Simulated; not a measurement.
BN (P6_3/mmc) from a database structure, relaxed with r2SCAN+rVV10: the symmetry is P6_3/mmc (No. 194, hexagonal); a = 2.501 Å, c = 6.523 Å in the conventional setting, 8.83 Å³ an atom. B is surrounded by 3 N at 1.44 Å; N is surrounded by 3 B at 1.44 Å. One-shot G0W0@PBE in a plane-wave code on a 9×9×4 mesh (contour deformation, no spin-orbit coupling), from a PBE gap of 4.389 eV over the mesh points (the G0W0 gap is indirect on the mesh); the number N of bands summed and the screening cutoff rise together. (Simulation; spin polarisation is off.)

```tsv
N	cutoff (eV)	1000/N	G0W0 gap (eV)
113	120	8.850	5.870
269	220	3.717	6.041
```

**Question.** Lay a straight line in 1000/N through these rows.

**Answer.** The slope is -0.0333 eV per unit of 1000/N and the intercept 6.165 eV.

**Question.** Predict the gap at N = 488 (300 eV).

**Answer.** 6.165 + (-0.0333) × 2.049 = 6.097 eV; the run gives 6.098 eV, +0.001 eV from the line.

**Question.** With that run's result added, what limit do the last two rows suggest?

**Answer.** Their slope is (6.098 − 6.041)/(2.049 − 3.717) = -0.0342, which meets 1/N = 0 at 6.17 eV, against 6.165 eV from the first line. The two lines nearly agree; the k mesh isn't extrapolated.

Timing: 3 timed runs behind this (inputs of 4 atoms) needed 57 to 88 s of wall time each, on one NVIDIA H100 GPU, with 4 threads of AMD EPYC 7R13 (Zen 3). The hosts were shared, and the program was a development build.
